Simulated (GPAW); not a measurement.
Wanted: an ASE script for a GPAW 26.7.0 run.

```
Task                : single point
Functional          : PBE
Potentials or basis : GPAW PAW data sets (gpaw-data 1.2.1)
Cutoff              : 600 eV
Basis               : pw
k mesh              : 7 × 7 × 7
Occupations         : fermi-dirac, width 0.05 eV
Spin                : no spin polarisation
Hubbard terms       : Ni d U = 4 eV, Ti d U = 6 eV
Maxiter             : 150
```

The structure of TiNi lies in POSCAR:

```
TiNi
1.0
    2.9880661300      0.0000000000      0.0000000000
    0.0000000000      2.9880661300      0.0000000000
    0.0000000000      0.0000000000      2.9880661300
Ni Ti
1 1
Direct
    0.0000000000      0.0000000000      0.0000000000
    0.5000000000      0.5000000000      0.5000000000
```

The cell comes from a database or a generator and needn't be the stable form of this composition.

The input as run:

run.py

```python
from ase.dft.bandgap import bandgap
from ase.io import read, write
from ase.units import Bohr, GPa
from gpaw import GPAW, PW
from gpaw.elf import elf_from_dft_calculation

atoms = read('POSCAR')

calc = GPAW(mode=PW(600),
            xc='PBE',
            kpts={'size': (7, 7, 7), 'gamma': True},
            occupations={'name': 'fermi-dirac', 'width': 0.05},
            setups={'Ni': ':d,4.0', 'Ti': ':d,6.0'},
            nbands=27,
            convergence={'density': 1e-05, 'energy': 1e-05},
            maxiter=150,
            txt='gpaw.txt')
atoms.calc = calc
energy = atoms.get_potential_energy()
forces = atoms.get_forces()
stress = atoms.get_stress()
calc.write('gs.gpw')
write('result.traj', atoms)
print(f'Energy: {energy:.6f} eV')
print('Forces (eV/A):')
print(forces.round(4))
print('Stress (GPa):', (stress / GPa).round(3))
print('Fermi level:', round(calc.get_fermi_level(), 4), 'eV')
print(f'Gap: {bandgap(calc)[0]:.4f} eV, direct: {bandgap(calc, direct=True)[0]:.4f} eV')

# fields on the real-space grid
write('density.cube', atoms, data=calc.get_pseudo_density() * Bohr**3)
write('potential.cube', atoms, data=calc.get_electrostatic_potential())
write('elf.cube', atoms, data=elf_from_dft_calculation(calc).data)
```

Potentials or basis: GPAW PAW data sets (gpaw-data 1.2.1), pw.

The run is started by

```bash
$ OMP_NUM_THREADS=1 python run.py
```

Results of the run:

```yaml
Pressure: 9.7 GPa
Band_gap_on_the_k_mesh: none (metal or under the smearing width)
```

Caveat: the stock nickel data set gives pressures a few GPa off other programs; U without spin polarisation on a metal has little footing; the U is typed as a test and isn't derived for this compound.

Run time: 19 s on 1 thread of Arm Neoverse V1, on a shared host, peak memory 0.15 GiB.
